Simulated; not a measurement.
**H4BrN: which shells make which states**

```yaml
crystal:
  lattice:
    - [4.00000, 0.00000, 0.00000]
    - [0.00000, 4.00000, 0.00000]
    - [0.00000, 0.00000, 4.00000]
  atoms:
    - { symbol: H, position: [0.14800, 0.14800, 0.14800] }
    - { symbol: H, position: [0.14800, 0.85200, 0.85200] }
    - { symbol: H, position: [0.85200, 0.85200, 0.14800] }
    - { symbol: H, position: [0.85200, 0.14800, 0.85200] }
    - { symbol: Br, position: [0.50000, 0.50000, 0.50000] }
    - { symbol: N, position: [0.00000, 0.00000, 0.00000] }
```

Atoms are numbered in the order listed.

The cell is COD entry 1008127, as deposited and not checked against the literature; nothing was relaxed.

All numbers below come from DFT, PBE, all-electron LAPW, scalar-relativistic.

Sampling and basis: a Γ-centred 5×5×5 k mesh, Fermi–Dirac smearing of 0.02 eV, basis error target 1 meV/atom, no spin polarisation.

Weights are projections on a minimal set of Löwdin-orthogonalised atomic shells, summed over atoms of an element; the rest lies outside that basis, and weights on diffuse cation s shells are inflated where empty shells are missing from it. Energies are in eV from the valence-band top.

Points: Γ (0.000, 0.000, 0.000), X (0.000, 0.500, 0.000).

| state | character |
| --- | --- |
| Γ, -12.68 eV | Br 4s 93 % |
| Γ, -7.71 eV (×3) | ? |
| Γ, -0.09 eV (×3) | Br 4p 96 % |
| X, -12.73 eV | ? |
| X, -7.75 eV | ? |
| X, -7.63 eV (×2) | ? |
| X, -1.86 eV | Br 4p 87 %, H 1s 7 %, N 2s 5 % |
| X, -0.21 eV (×2) | Br 4p 96 % |

Task: Fill in "character" for the row "Γ, -7.71 eV (×3)".

Result: N 2p 68 %, H 1s 30 %.

Task: Give the missing entry: row "X, -7.75 eV", column "character".

Result: N 2p 66 %, H 1s 24 %, Br 4s 7 %.

Task: Give the missing entry: row "X, -7.63 eV (×2)", column "character".

Result: N 2p 69 %, H 1s 30 %.

Task: Give the missing entry: row "X, -12.73 eV", column "character".

Result: Br 4s 91 %, H 1s 6 %.

Time and hardware: the run behind this (6 atoms in its input) took 16 s (wall time) on 2 threads (processor not recorded). The program was a development build.
